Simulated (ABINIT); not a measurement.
Write the native input for ABINIT 10.8.3 (patched build) that does the following.

```
Task                                            : single point
Functional                                      : PBE
Potentials or basis                             : JTH PAW PBE v2.0
Cutoff                                          : 707 eV
k mesh                                          : 8 × 8 × 8
Occupations                                     : fermi-dirac, width 0.05 eV
Spin                                            : collinear spin, ferromagnetic start
Starting moments                                : [0.0, 4.0] μB
Fine-grid cutoff                                : 1306.15 eV
Exchange and correlation inside the PAW spheres : full angular mesh (pawxcdev 0, this build's default; the released program takes 1)
```

The structure of MnAu lies in POSCAR:

```
MnAu
1.0
    3.2077580700      0.0000000000      0.0000000000
    0.0000000000      3.2077580700      0.0000000000
    0.0000000000      0.0000000000      3.2077580700
Au Mn
1 1
Direct
    0.0000000000      0.0000000000      0.0000000000  Au
    0.5000000000      0.5000000000      0.5000000000  Mn
```

The cell comes from a database or a generator and needn't be the stable form of this composition.

One way to write it, as run:

run.abi

```
# Pseudopotentials
pp_dirpath "./"
pseudos "Au.GGA_PBE-JTH.xml, Mn.GGA_PBE-JTH.xml"

# Structure
structure "poscar:POSCAR"
natom 2

# Plane-wave basis
ecut 26.0
pawecutdg 48.0

# k points
kptopt 1
ngkpt 8 8 8
nshiftk 1
shiftk 0.0 0.0 0.0

# Exchange and correlation
ixc 11

# Bands and occupations
nband 18
occopt 3
tsmear 0.05 eV

# Spin
nsppol 2
spinat
     0.0000000000     0.0000000000     0.0000000000
     0.0000000000     0.0000000000     4.0000000000

# SCF cycle
nstep 100
tolvrs 1.0e-9

# Output
iomode 3
prtwf 0
prtden 0
prteig 0
prtebands 0
```

Potentials or basis: JTH PAW PBE v2.0.

The run is started by

```bash
$ abinit run.abi > log 2>&1
```

It gave:

| Property | Result |
| --- | --- |
| Pressure | 0.8 GPa |
| Band gap on the k mesh | none (metal or under the smearing width) |
| Net moment | 4.06 μB per cell |
| Site moments | Au +0.07; Mn +3.77 μB |
| Valence electrons inside the program's atomic spheres | Au 9.56; Mn 13.04 |

Run time: 110 s on 1 thread of Arm Neoverse V1, on a shared host, peak memory 0.17 GiB.
